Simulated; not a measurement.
# GeAs: a sweep of the smearing, part 2 of 2

Aim: hold GeAs and all else fixed and vary the smearing, to see how far energy and properties move.

DFT PBE; a database cell (COD).

**3. With Gaussian smearing of 0.2 eV**

Input file input.yaml:

```yaml
crystal:
  lattice:
    - [-1.8575, 1.8575, 2.916]
    - [1.8575, -1.8575, 2.916]
    - [1.8575, 1.8575, -2.916]
  atoms:
    - { symbol: Ge, position: [0.0, 0.0, 0.0] }
    - { symbol: As, position: [0.414, 0.414, 0.0] }
kpoints:
  mp_grid: { grid: [13, 13, 15] }
scf:
  occupations: { method: gaussian, width: 0.2 }
hamiltonian:
  xc: pbe
  pseudopotentials: { kind: all_electron, lapw: { basis_error: 0.001 } }
output:
  forces: true
  stress: true
  eigenvalues: true
```

The log of the run:

```text
Warning: crystal.symmetry: narrowed to the stabiliser of the k-point mesh — unitary ops 8 → 2; excluded 6 operations that carry a point of the 13×13×15 mesh (shift [0, 0, 0]) off the mesh (the run samples exactly the mesh kpoints.mp_grid names, as under crystal.symmetry.detect: false, and its converged state has the mesh's symmetry, not the crystal's; ε∞, the Born charges and the force constants of a linear response (`dielectric:` by the response, `phonons.method: dfpt`) are averaged over those of the crystal's operations that the state keeps within a tolerance, where `mesh_tensors`, `unaveraged_element` or `gamma_mean_max_change_ev_ang2` stands beside them; a row that `dielectric.field_direction` solves alone is averaged likewise, with nothing beside; a Γ-centred mesh of equal divisions is mapped onto itself by every operation and keeps the whole group, as does a half-shifted one under kpoints.further_shifts: images)
LAPW: plane waves up to 9.228 Å⁻¹, error target 1.0e-3 eV per atom; small_component_spin mean_spin; Ge in spheres of 1.213 Å, 22 of its electrons in bands, Dirac shells []; As in spheres of 1.202 Å, 23 of its electrons in bands, Dirac shells []
Engine: dft
Pseudopotentials: kind: all_electron
Pseudopotential: Ge, LAPW, valence charge 22, Koelling and Harmon's equation, gaussian nucleus
Pseudopotential: As, LAPW, valence charge 23, Koelling and Harmon's equation, gaussian nucleus
Functional definition: PBE
  parameter kappa = 0.804
  parameter beta = 0.06672455060314922
  exchange = pbe_x(kappa = kappa, mu = beta*pi^2/3)
  correlation = pbe_c(beta = beta)
Crystal: 2 atoms, lattice volume = 40.244 Å³
Basis set: ecut = 324.4357685744336 eV, 549 PW (Γ), exchange–correlation at level 2
Bands: 27, of which v1, the nominal top of the filled ones, is band 23 counted from 1 (22 counted from 0)
Symmetry: 2 space group operations
k-points: 686 of 2535 (time reversal used)
Non-local potential: Ge, projectors of the file, none
Non-local potential: As, projectors of the file, none
Initial density: superposition of atomic densities (chi_scale 0.1, normalization cell, long waves kept (reshape's long-wave potential 0.00 eV rms))
Initial wavefunctions: plane waves of lowest kinetic energy (no species holds an atomic orbital)
Functional: x = pbe(κ = 0.804, μ = 0.2195149727645171), c = pbe(β = 0.06672455060314922)
iter 1 solved again at ethr=3.88e-4 eV; its pass at ethr=1.00e-1 eV (dr2=1.74e-1 eV) is discarded
SCF iter   1: F=—  HF=-118640.116402 eV  |F-HF|=—  |Δ(HF+E_count)|=         —  Δρ=2.13e-2  dr2=1.76e-1  ethr=3.88e-4  ⟨swp⟩=2.8  Hψ=114963  notcnv=0
preconditioner: auto → Kerker (q_TF=auto, 2.780 Å⁻¹)  [metal: Δε(μ)=0.013 eV  Ē_g=20.391 eV  σ=0.200 eV  W_gap=0.04  n_scr=14 (ndim 8)  ℏωp=25.5 eV  f_vac=0.000  D(μ)=0.50/eV (n_scr^D=0)]
SCF iter   2: F=—  HF=-118640.097699 eV  |F-HF|=—  |Δ(HF+E_count)|=   1.87e-2  Δρ=1.43e-2  dr2=8.60e-2  ethr=3.88e-4  ⟨swp⟩=2.0  Hψ=51904  notcnv=0
SCF iter   3: F=—  HF=-118640.097358 eV  |F-HF|=—  |Δ(HF+E_count)|=   3.40e-4  Δρ=5.43e-3  dr2=1.58e-2  ethr=1.91e-4  ⟨swp⟩=2.0  Hψ=51904  notcnv=0
SCF iter   4: F=—  HF=-118640.091180 eV  |F-HF|=—  |Δ(HF+E_count)|=   6.18e-3  Δρ=2.32e-3  dr2=3.62e-3  ethr=3.51e-5  ⟨swp⟩=2.0  Hψ=51904  notcnv=0
SCF iter   5: F=—  HF=-118640.091116 eV  |F-HF|=—  |Δ(HF+E_count)|=         —  Δρ=8.50e-4  dr2=4.58e-4  ethr=8.05e-6  ⟨swp⟩=2.0  Hψ=51906  notcnv=0
the basis was enlarged: its passes take 58.7 KiB over the memory plan, 1 of 1 planned eigensolver slots
SCF iter   6: F=—  HF=-118640.091071 eV  |F-HF|=—  |Δ(HF+E_count)|=   4.47e-5  Δρ=5.43e-4  dr2=1.48e-4  ethr=1.02e-6  ⟨swp⟩=2.0  Hψ=51907  notcnv=0
SCF iter   7: F=—  HF=-118640.091123 eV  |F-HF|=—  |Δ(HF+E_count)|=   5.21e-5  Δρ=1.78e-4  dr2=1.63e-5  ethr=3.29e-7  ⟨swp⟩=3.0  Hψ=54372  notcnv=0
iter 8 solved again at ethr=1.89e-9 eV; its pass at ethr=3.63e-8 eV (dr2=8.52e-7 eV) is discarded
SCF iter   8: F=—  HF=-118640.091131 eV  |F-HF|=—  |Δ(HF+E_count)|=   7.76e-6  Δρ=3.82e-5  dr2=8.51e-7  ethr=1.89e-9  ⟨swp⟩=2.0  Hψ=93217  notcnv=0
SCF iter   9: F=-118640.091131 eV  HF=-118640.091131 eV  |F-HF|=8.73e-11  |Δ(HF+E_count)|=   5.19e-8  Δρ=1.50e-5  dr2=9.66e-8  ethr=1.89e-9  ⟨swp⟩=3.0  Hψ=54081  notcnv=0
SCF 1 converged in 9 iterations: F = -118640.091131 eV  dr2 = 9.66e-8
SCF converged after 9 iterations
Free energy (F): -118640.091131 eV
Harris-Foulkes:  -118640.091131 eV  (|F-HF|=8.73e-11)
Internal energy: -118640.080619 eV  (E = F + TS)
E sigma→0 (E₀):  -118640.085875 eV
Entropy (-TS):   -0.010512 eV (-5.256 meV/atom)
Fermi energy:    11.764384 eV
--- Per-component energies (eV) ---
  E_band       = -2261.478801
  E_kinetic    = 121212.714065
  E_xc         = -4452.534213
  E_electrostatic = -235400.260471  (all electrons and nuclei)
  E_smearing   = -0.010512  (= −TS)
  E_closure    = 0.000000  (closes the sum)
  E_atoms      = -118631.058831  (free atoms, spherical and without spin; not in F)
  Σ components = -118640.091131   (vs F -118640.091131, Δ=0.00e0)
  Basis errors (estimates in eV, not in F): energy 4.4e-4 per atom: plane waves 3.9e-4 (2.2e-4 summed), levels above the bands 0.0e0, relativity 4.5e-8, radial functions 4.3e-5, core shells 1.5e-10; eigenvalues (radial functions only) 8.1e-7; not estimated: angular momenta, meshes, grids; target (lapw.basis_error) 1.0e-3; muffin-tin radii Ge 1.213 Å, As 1.202 Å
--- Forces (eV/Å), atoms counted from 1 ---
  atom   1  Ge    -0.00128435    -0.00128435    -0.67947707
  atom   2  As     0.00128432     0.00128432     0.67947850
  max |Σ_I F_I| component: 1.43e-6 eV/Å
--- Stress (GPa, compression-positive) ---
        1.133331      -0.072869      -0.002428
       -0.072869       1.133331      -0.002428
       -0.002428      -0.002428       8.667581
  P = ⅓ Tr σ = 3.6447 GPa (36.447 kbar)
--- Band table (eV; the first three rows and the last of 686) ---
  k-point 0: bands = ["-173.4882", "-152.0191", "-116.8695", "-116.8692", "-116.8434", "-99.1577", "-99.1576", "-99.1331", "-23.9118", "-23.9093", "-23.8949", "-23.8909", "-23.8907", "-12.9203", "-12.9194", "-12.9143", "-12.9004", "-12.9003", "-2.2831", "9.2440", "10.8154", "10.8160", "10.8401", "15.7911", "16.1149", "16.1152", "17.8315"]
  k-point 1: bands = ["-173.4882", "-152.0191", "-116.8695", "-116.8692", "-116.8434", "-99.1577", "-99.1576", "-99.1331", "-23.9118", "-23.9091", "-23.8948", "-23.8909", "-23.8907", "-12.9210", "-12.9187", "-12.9142", "-12.9006", "-12.9001", "-2.1977", "8.5197", "10.6072", "10.6338", "11.7197", "15.7391", "15.9417", "16.0150", "18.2269"]
  k-point 2: bands = ["-173.4882", "-152.0191", "-116.8695", "-116.8692", "-116.8434", "-99.1577", "-99.1576", "-99.1331", "-23.9119", "-23.9085", "-23.8945", "-23.8909", "-23.8907", "-12.9229", "-12.9168", "-12.9135", "-12.9012", "-12.8990", "-1.9436", "7.4978", "10.0970", "10.1352", "13.1742", "14.7997", "15.5112", "16.1550", "19.0223"]
  k-point 685: bands = ["-173.4882", "-152.0191", "-116.8695", "-116.8692", "-116.8434", "-99.1577", "-99.1576", "-99.1331", "-23.9110", "-23.9098", "-23.8953", "-23.8887", "-23.8884", "-12.9267", "-12.9218", "-12.9181", "-12.8917", "-12.8915", "0.3840", "3.4885", "7.6244", "8.7549", "9.3413", "15.2265", "19.7165", "19.9514", "21.4302"]
```

It took 7.3 min on 1 thread, shared host.

Result: pressure 3.64 GPa; no gap; largest force 0.679 eV/Å.

**4. With cold smearing of 0.15 eV**

input.yaml: that of step 3 with these lines changed.

```diff
@@ -11,3 +11,3 @@
 scf:
-  occupations: { method: gaussian, width: 0.2 }
+  occupations: { method: cold, width: 0.15 }
 hamiltonian:
```

The log of the run:

```text
Warning: crystal.symmetry: narrowed to the stabiliser of the k-point mesh — unitary ops 8 → 2; excluded 6 operations that carry a point of the 13×13×15 mesh (shift [0, 0, 0]) off the mesh (the run samples exactly the mesh kpoints.mp_grid names, as under crystal.symmetry.detect: false, and its converged state has the mesh's symmetry, not the crystal's; ε∞, the Born charges and the force constants of a linear response (`dielectric:` by the response, `phonons.method: dfpt`) are averaged over those of the crystal's operations that the state keeps within a tolerance, where `mesh_tensors`, `unaveraged_element` or `gamma_mean_max_change_ev_ang2` stands beside them; a row that `dielectric.field_direction` solves alone is averaged likewise, with nothing beside; a Γ-centred mesh of equal divisions is mapped onto itself by every operation and keeps the whole group, as does a half-shifted one under kpoints.further_shifts: images)
LAPW: plane waves up to 9.228 Å⁻¹, error target 1.0e-3 eV per atom; small_component_spin mean_spin; Ge in spheres of 1.213 Å, 22 of its electrons in bands, Dirac shells []; As in spheres of 1.202 Å, 23 of its electrons in bands, Dirac shells []
[... 9 set-up lines as earlier in the session ...]
Crystal: 2 atoms, lattice volume = 40.244 Å³
Basis set: ecut = 324.4357685744336 eV, 549 PW (Γ), exchange–correlation at level 2
Bands: 27, of which v1, the nominal top of the filled ones, is band 23 counted from 1 (22 counted from 0)
[... 1 set-up line as earlier in the session ...]
k-points: 686 of 2535 (time reversal used)
[... 5 set-up lines as earlier in the session ...]
iter 1 solved again at ethr=3.90e-4 eV; its pass at ethr=1.00e-1 eV (dr2=1.75e-1 eV) is discarded
SCF iter   1: F=—  HF=-118640.111418 eV  |F-HF|=—  |Δ(HF+E_count)|=         —  Δρ=2.13e-2  dr2=1.77e-1  ethr=3.90e-4  ⟨swp⟩=2.8  Hψ=114941  notcnv=0
preconditioner: auto → Kerker (q_TF=auto, 2.780 Å⁻¹)  [metal: Δε(μ)=0.002 eV  Ē_g=20.392 eV  σ=0.150 eV  W_gap=0.01  n_scr=14 (ndim 8)  ℏωp=25.5 eV  f_vac=0.000  D(μ)=0.47/eV (n_scr^D=0)]
SCF iter   2: F=—  HF=-118640.092465 eV  |F-HF|=—  |Δ(HF+E_count)|=   1.90e-2  S|Δr|=    0.00e0  Δρ=1.44e-2  dr2=8.65e-2  ethr=3.90e-4  ⟨swp⟩=2.0  Hψ=51860  notcnv=0
SCF iter   3: F=—  HF=-118640.092024 eV  |F-HF|=—  |Δ(HF+E_count)|=   4.41e-4  S|Δr|=    0.00e0  Δρ=5.44e-3  dr2=1.59e-2  ethr=1.92e-4  ⟨swp⟩=2.0  Hψ=51861  notcnv=0
SCF iter   4: F=—  HF=-118640.085837 eV  |F-HF|=—  |Δ(HF+E_count)|=   6.19e-3  S|Δr|=    0.00e0  Δρ=2.32e-3  dr2=3.63e-3  ethr=3.52e-5  ⟨swp⟩=2.0  Hψ=51864  notcnv=0
SCF iter   5: F=—  HF=-118640.085769 eV  |F-HF|=—  |Δ(HF+E_count)|=         —  Δρ=8.51e-4  dr2=4.63e-4  ethr=8.07e-6  ⟨swp⟩=2.0  Hψ=51866  notcnv=0
the basis was enlarged: its passes take 58.7 KiB over the memory plan, 1 of 1 planned eigensolver slots
SCF iter   6: F=—  HF=-118640.085721 eV  |F-HF|=—  |Δ(HF+E_count)|=   4.81e-5  S|Δr|=    0.00e0  Δρ=5.45e-4  dr2=1.49e-4  ethr=1.03e-6  ⟨swp⟩=2.0  Hψ=51862  notcnv=0
SCF iter   7: F=—  HF=-118640.085775 eV  |F-HF|=—  |Δ(HF+E_count)|=   5.33e-5  S|Δr|=    0.00e0  Δρ=1.79e-4  dr2=1.64e-5  ethr=3.32e-7  ⟨swp⟩=3.0  Hψ=54296  notcnv=0
iter 8 solved again at ethr=1.95e-9 eV; its pass at ethr=3.65e-8 eV (dr2=8.77e-7 eV) is discarded
SCF iter   8: F=—  HF=-118640.085782 eV  |F-HF|=—  |Δ(HF+E_count)|=   7.71e-6  S|Δr|=    0.00e0  Δρ=3.87e-5  dr2=8.77e-7  ethr=1.95e-9  ⟨swp⟩=2.0  Hψ=93079  notcnv=0
SCF iter   9: F=-118640.085782 eV  HF=-118640.085782 eV  |F-HF|=1.09e-9  |Δ(HF+E_count)|=   4.44e-8  S|Δr|=    0.00e0  Δρ=1.51e-5  dr2=9.72e-8  ethr=1.95e-9  ⟨swp⟩=3.0  Hψ=53988  notcnv=0
SCF 1 converged in 9 iterations: F = -118640.085782 eV  dr2 = 9.72e-8
SCF converged after 9 iterations
Stability not checked: this state was not tested for a lower state beside it, because cold or Methfessel-Paxton smearing, or corrected tetrahedra, fill the levels in a way that the test cannot read (fill_not_monotonic; see scf.lower_state_search)
Free energy (F): -118640.085782 eV
Harris-Foulkes:  -118640.085782 eV  (|F-HF|=1.09e-9)
Internal energy: -118640.086281 eV  (E = F + TS)
E sigma→0 (E₀):  -118640.085948 eV
Entropy (-TS):   0.000498 eV (0.249 meV/atom)
Fermi energy:    11.755987 eV
--- Per-component energies (eV) ---
  E_band       = -2261.517182
  E_kinetic    = 121212.671542
  E_xc         = -4452.532630
  E_electrostatic = -235400.225193  (all electrons and nuclei)
  E_smearing   = 0.000498  (= −TS)
  E_closure    = 0.000000  (closes the sum)
  E_atoms      = -118631.058831  (free atoms, spherical and without spin; not in F)
  Σ components = -118640.085782   (vs F -118640.085782, Δ=0.00e0)
  Basis errors (estimates in eV, not in F): energy 4.4e-4 per atom: plane waves 3.9e-4 (2.2e-4 summed), levels above the bands 0.0e0, relativity 4.5e-8, radial functions 4.3e-5, core shells 1.5e-10; eigenvalues (radial functions only) 8.1e-7; not estimated: angular momenta, meshes, grids; target (lapw.basis_error) 1.0e-3; muffin-tin radii Ge 1.213 Å, As 1.202 Å
--- Forces (eV/Å), atoms counted from 1 ---
  atom   1  Ge    -0.00116979    -0.00116979    -0.67519943
  atom   2  As     0.00116972     0.00116972     0.67520072
  max |Σ_I F_I| component: 1.29e-6 eV/Å
--- Stress (GPa, compression-positive) ---
        1.063726      -0.166531      -0.002675
       -0.166531       1.063726      -0.002675
       -0.002675      -0.002675       8.620675
  P = ⅓ Tr σ = 3.5827 GPa (35.827 kbar)
--- Band table (eV; the first three rows and the last of 686) ---
  k-point 0: bands = ["-173.4868", "-152.0224", "-116.8680", "-116.8675", "-116.8425", "-99.1609", "-99.1608", "-99.1365", "-23.9100", "-23.9075", "-23.8938", "-23.8898", "-23.8893", "-12.9234", "-12.9225", "-12.9176", "-12.9037", "-12.9036", "-2.2829", "9.2435", "10.8156", "10.8164", "10.8401", "15.7906", "16.1148", "16.1152", "17.8319"]
  k-point 1: bands = ["-173.4868", "-152.0224", "-116.8680", "-116.8675", "-116.8425", "-99.1609", "-99.1608", "-99.1365", "-23.9101", "-23.9073", "-23.8937", "-23.8897", "-23.8894", "-12.9241", "-12.9219", "-12.9174", "-12.9038", "-12.9033", "-2.1975", "8.5193", "10.6077", "10.6338", "11.7198", "15.7389", "15.9418", "16.0145", "18.2274"]
  k-point 2: bands = ["-173.4868", "-152.0224", "-116.8680", "-116.8675", "-116.8425", "-99.1609", "-99.1608", "-99.1365", "-23.9102", "-23.9067", "-23.8935", "-23.8895", "-23.8895", "-12.9260", "-12.9199", "-12.9168", "-12.9044", "-12.9023", "-1.9433", "7.4975", "10.0974", "10.1352", "13.1744", "14.7993", "15.5113", "16.1544", "19.0221"]
  k-point 685: bands = ["-173.4868", "-152.0224", "-116.8680", "-116.8675", "-116.8425", "-99.1609", "-99.1608", "-99.1365", "-23.9093", "-23.9081", "-23.8943", "-23.8875", "-23.8871", "-12.9299", "-12.9249", "-12.9212", "-12.8949", "-12.8947", "0.3846", "3.4883", "7.6239", "8.7550", "9.3410", "15.2268", "19.7164", "19.9513", "21.4299"]
```

Wall time 7.3 min (1 thread, shared host).

In short: pressure 3.58 GPa; no gap; largest force 0.675 eV/Å.

**5. All runs together**

```
                            smearing  energy from the first row (meV/atom)  pressure (GPa)  largest force (eV/Å)  SCF cycles, all passes     time
Methfessel–Paxton smearing of 0.2 eV                                  0.00            3.59                 0.676                       9  7.3 min
         Gaussian smearing of 0.2 eV                                  0.07            3.64                 0.679                       9  7.3 min
            cold smearing of 0.15 eV                                  0.03            3.58                 0.675                       9  7.3 min
```

Energies are those extrapolated to zero smearing.

**6. Results**

What follows sums up all 2 parts.

```
                                                                            quantity                                       value
largest change of energy from «Methfessel–Paxton smearing of 0.2 eV» (zero smearing)  0.1 meV/atom (Gaussian smearing of 0.2 eV)
                                                  pressure, lowest to highest (LAPW)                            3.58 to 3.64 GPa
```

Across the runs the energy spans 0.1 meV/atom. The pressure spans 0.06 GPa (LAPW). The k mesh doesn't keep the crystal's whole symmetry, which leaves small spurious terms.
